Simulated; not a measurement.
Level of theory: DFT PBE, scalar-relativistic, plane waves, PAW. Settings: cutoff 420 eV, Γ-centred meshes no coarser than 0.19 Å⁻¹ for metals and 0.3 Å⁻¹ for insulators (2π included), Gaussian smearing.

All energies are static (0 K, no zero-point motion). Only the structures computed here compete, so a lower one can exist. The k mesh leaves about 4 meV/atom of noise in metals. Magnetic atoms first started from parallel or listed moments, and other orders weren't tried. The functional can misorder magnetic and non-magnetic phases.

(1) Which is lower for GaFe3, the Ni3Sn (D0_19) or the Cu3Au (L1_2) structure, and by how much?

(2) Which is lower for GaFe3, the Ni3Sn (D0_19) or the BiF3 (D0_3) structure, and by how much?

(3) Which is lower for GaFe3, the BiF3 (D0_3) or the Cu3Au (L1_2) structure, and by how much?

## Answers

(1) The Cu3Au (L1_2) structure, by 14 meV/atom. It takes 12.2 Å³/atom against 12.1.

(2) The Ni3Sn (D0_19) structure, by 25 meV/atom. It takes 12.1 Å³/atom against 11.9.

(3) The Cu3Au (L1_2) structure, by 39 meV/atom. It takes 12.2 Å³/atom against 11.9.

Time and hardware: 7 of the runs behind this (PBE cell relaxation) took 12 s to 8.1 min of wall time each (median 2.3 min), on 1 to 2 threads of various AMD EPYC and Arm Neoverse processors (where recorded). Some hosts were shared, so the times are rough. The program was a development build.
